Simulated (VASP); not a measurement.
A calculation with VASP 6.6.1 of TaC (native input, structure from a POSCAR):

The input INCAR:

```
SYSTEM = TaC
PREC     = Accurate       ! precision mode
ENCUT    = 550            ! plane-wave cutoff, eV
EDIFF    = 1E-6           ! SCF threshold, eV
ISMEAR   = 0              ! smearing method
SIGMA    = 0.02           ! smearing width, eV
LREAL    = .False.        ! projectors in reciprocal space
LASPH    = .True.         ! aspherical terms in the spheres
NELM     = 60             ! most SCF steps
ALGO     = Normal         ! electronic algorithm
ISIF     = 2              ! what is computed and relaxed
LWAVE    = .False.        ! write WAVECAR
LCHARG   = .True.         ! write CHGCAR
GGA      = PE             ! functional
LELF     = .True.         ! ELF
LVHAR    = .True.
```

File KPOINTS:

```
Automatic mesh
0
Gamma
  10 10 10
  0 0 0
```

POSCAR

```
TaC
1.0
    0.0000000000      2.2230000000      2.2230000000
    2.2230000000      0.0000000000      2.2230000000
    2.2230000000      2.2230000000      0.0000000000
Ta C
1 1
Direct
    0.0000000000      0.0000000000      0.0000000000
    0.5000000000      0.5000000000      0.5000000000
```

Potentials or basis: VASP PAW PBE potentials, release 64 (Ta_sv_GW, C_GW).

Command:

```bash
$ cat potpaw_PBE.64/Ta_sv_GW/POTCAR potpaw_PBE.64/C_GW/POTCAR > POTCAR
$ mpirun -np 1 vasp_std > vasp.out
```

Task: Write the same calculation in another form: ASE script, structure typed inline.

Result: As run:

The input run.py:

```python
from ase import Atoms
from ase.calculators.vasp import Vasp
from ase.dft.bandgap import bandgap

atoms = Atoms(
    ['Ta', 'C'],
    cell=[[0.0, 2.223, 2.223], [2.223, 0.0, 2.223], [2.223, 2.223, 0.0]],
    scaled_positions=[[0.0, 0.0, 0.0], [0.5, 0.5, 0.5]],
    pbc=True,
)
calc = Vasp(
    directory='calc',
    xc='pbe',
    pp='PBE',
    setups='gw',
    prec='Accurate',
    encut=550,
    ediff=1e-07,
    ismear=0,
    sigma=0.02,
    lreal=False,
    lasph=True,
    nelm=80,
    algo='Normal',
    isif=2,
    lwave=False,
    lcharg=True,
    lelf=True,
    lvhar=True,
    kpts=[10, 10, 10],
    gamma=True,
)
atoms.calc = calc

print('energy (eV):', atoms.get_potential_energy())
print('free energy (eV):', atoms.get_potential_energy(force_consistent=True))
print('forces (eV/A):')
print(atoms.get_forces())
print('stress (eV/A^3, Voigt):', atoms.get_stress())
print('Fermi level (eV):', calc.get_fermi_level())
gap, top, bottom = bandgap(calc)
print('band gap (eV):', gap, 'from (spin, k, band)', top, 'to', bottom)
```

Potentials or basis: VASP PAW PBE potentials, release 64 (Ta_sv_GW, C_GW).

Launch:

```sh
$ python run.py
```

Both were run:

|  | native input, structure from a POSCAR | ASE script, structure typed inline |
| --- | --- | --- |
| Pressure | 6.5 GPa | 6.4 GPa |
| Band gap on the k mesh | none (metal or under the smearing width) | none (metal or under the smearing width) |

Keys that steer only the numerical path or the files written may differ.

Of two timed runs behind this (PBE single point; inputs of 2 atoms), the shorter took 29 s of wall time and the longer 40 s, on one MPI rank of AMD EPYC 7571. The hosts were shared with other jobs, which can slow a run.
